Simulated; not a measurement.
Input for the program (plane-wave DFT, PAW):

```yaml
crystal:
  lattice:
    - [4.0723819192, 0.0, 0.0]
    - [0.0, 4.0723819192, 0.0]
    - [0.0, 0.0, 4.0723819192]
  atoms:
    - { symbol: Sr, position: [0.0, 0.0, 0.0] }
    - { symbol: Te, position: [0.5, 0.5, 0.5] }
basis:
  ecutwfc: 420
kpoints:
  mp_grid: { grid: [10, 10, 10] }
hamiltonian:
  xc: pbesol
scf:
  occupations: { method: gaussian, width: 0.05 }
output:
  forces: true
  stress: true
  eigenvalues: true
```

Launched with
```bash
dft run input.yaml --threads 1 --pin off --max-ram 1331MiB --backend cpu --events-out ev --progress --plain --runs-dir out
```

These are results of DFT PBEsol, scalar-relativistic, plane waves, PAW, not measurements.

Abridged output:

```
Pseudopotentials: kind: paw
Pseudopotential: Sr, paw, valence charge 10, recommended cutoff 420 eV (normal)
Pseudopotential: Te, paw, valence charge 16, recommended cutoff 420 eV (normal)
Functional definition: PBEsol
Crystal: 2 atoms, lattice volume = 67.538 Å³
Basis set: ecut = 420 eV, 1357 PW (Γ), exchange–correlation on 60×60×60 points (8 copies of the dense FFT grid, shifted against one another)
Bands: 17, of which v1, the nominal top of the filled ones, is band 13 counted from 1 (12 counted from 0)
Symmetry: 48 space group operations
Space group: Pm-3m (ITA 221), of the structure as read, at distance tolerance 4.1e-5 Å
k-points: 56 of 1000
Initial density: superposition of atomic densities (neutral atoms: chi_scale 0, normalization atom), corrected by the library's trained network
Initial wavefunctions: pseudopotential atomic-orbital guess
Functional: x = pbesol(κ = 0.804, μ = 0.12345679), c = pbesol(β = 0.046)
SCF iter   1: F=—  HF=-10396.774081 eV  |F-HF|=—  |Δ(HF+E_count)|=         —  Δρ=2.21e-3  dr2=2.82e-3  ethr=1.77e-3  ⟨swp⟩=9.3  Hψ=6250  notcnv=0
SCF iter   2: F=—  HF=-10396.775134 eV  |F-HF|=—  |Δ(HF+E_count)|=   1.05e-3  Δρ=1.22e-3  dr2=9.73e-4  ethr=1.08e-5  ⟨swp⟩=3.2  Hψ=2421  notcnv=0
SCF iter   3: F=—  HF=-10396.775510 eV  |F-HF|=—  |Δ(HF+E_count)|=   3.76e-4  Δρ=2.07e-4  dr2=2.84e-5  ethr=3.74e-6  ⟨swp⟩=2.2  Hψ=1240  notcnv=0
SCF iter   4: F=—  HF=-10396.775520 eV  |F-HF|=—  |Δ(HF+E_count)|=   9.80e-6  Δρ=9.06e-5  dr2=6.60e-6  ethr=1.09e-7  ⟨swp⟩=2.0  Hψ=1680  notcnv=0
SCF iter   5: F=—  HF=-10396.775520 eV  |F-HF|=—  |Δ(HF+E_count)|=   4.12e-7  Δρ=1.71e-5  dr2=1.52e-7  ethr=2.54e-8  ⟨swp⟩=2.0  Hψ=1680  notcnv=0
SCF iter   6: F=-10396.775520 eV  HF=-10396.775520 eV  |F-HF|=1.96e-9  |Δ(HF+E_count)|=   2.01e-7  Δρ=3.05e-6  dr2=8.48e-9  ethr=3.85e-10  ⟨swp⟩=7.1  Hψ=4825  notcnv=0
SCF 1 converged in 6 iterations: F = -10396.775520 eV  dr2 = 8.48e-9
SCF converged after 6 iterations
Free energy (F): -10396.775520 eV
Harris-Foulkes:  -10396.775520 eV  (|F-HF|=1.96e-9)
Internal energy: -10396.775520 eV  (E = F + TS)
E sigma→0 (E₀):  -10396.775520 eV
Fermi energy:    8.908297 eV
--- Per-component energies (eV) ---
  E_band       = -345.626356
  E_kinetic    = 425.887341
  E_local      = -1930.152731  (includes V_loc(G=0)·N_el)
  E_nonlocal   = -104.450382
  E_hartree    = 976.213387
  E_xc         = -295.563000
  E_vxc        = -266.436440  (∫ρ·V_xc dr)
  E_paw        = -7229.744296  (= ΣΔE_a)
  E_vpaw       = -422.903238  (= ΣTr[D̂ρ^β])
  E_aug_tail   = -0.000163  (compensation charges beyond the density's cutoff)
  E_ewald      = -2239.474838
  E_core_change = 0.509163  (= ΣΔE_core)
  E_smearing   =  0.000000  (= −TS)
--- Forces (eV/Å), atoms counted from 1 ---
  atom   1  Sr     0.00000000     0.00000000     0.00000000
  atom   2  Te     0.00000000     0.00000000     0.00000000
--- Stress (GPa, compression-positive) ---
       -1.548082       0.000000       0.000000
        0.000000      -1.548082       0.000000
        0.000000       0.000000      -1.548082
  P = ⅓ Tr σ = -1.5481 GPa (-15.481 kbar)
--- Band table (eV; the first three rows and the last of 56) ---
  k-point 0: bands = ["-27.2050", "-27.2050", "-27.2050", "-27.2021", "-27.2021", "-27.1296", "-9.0754", "-9.0754", "-9.0754", "-2.4160", "7.9867", "7.9867", "7.9867", "9.5568", "9.5568", "10.3373", "13.3946"]
  k-point 1: bands = ["-27.2050", "-27.2050", "-27.2050", "-27.2021", "-27.2018", "-27.1287", "-9.0967", "-9.0734", "-9.0734", "-2.3575", "7.2775", "7.9655", "7.9655", "9.6207", "9.9201", "10.9097", "13.4203"]
  k-point 2: bands = ["-27.2052", "-27.2052", "-27.2049", "-27.2021", "-27.2010", "-27.1263", "-9.1516", "-9.0681", "-9.0681", "-2.1977", "6.1859", "7.9084", "7.9084", "9.8044", "10.4958", "12.0504", "13.5044"]
  k-point 55: bands = ["-27.2065", "-27.2065", "-27.2065", "-27.1971", "-27.1971", "-27.1018", "-9.2046", "-9.2046", "-9.2046", "-1.0357", "5.3980", "5.3980", "5.3980", "11.9952", "11.9952", "11.9952", "15.0375"]
```

The run converged.

Timing: the PBEsol single point behind this (2 atoms in its input) took 4.3 s of wall time on one thread (processor not recorded). The program was a development build.
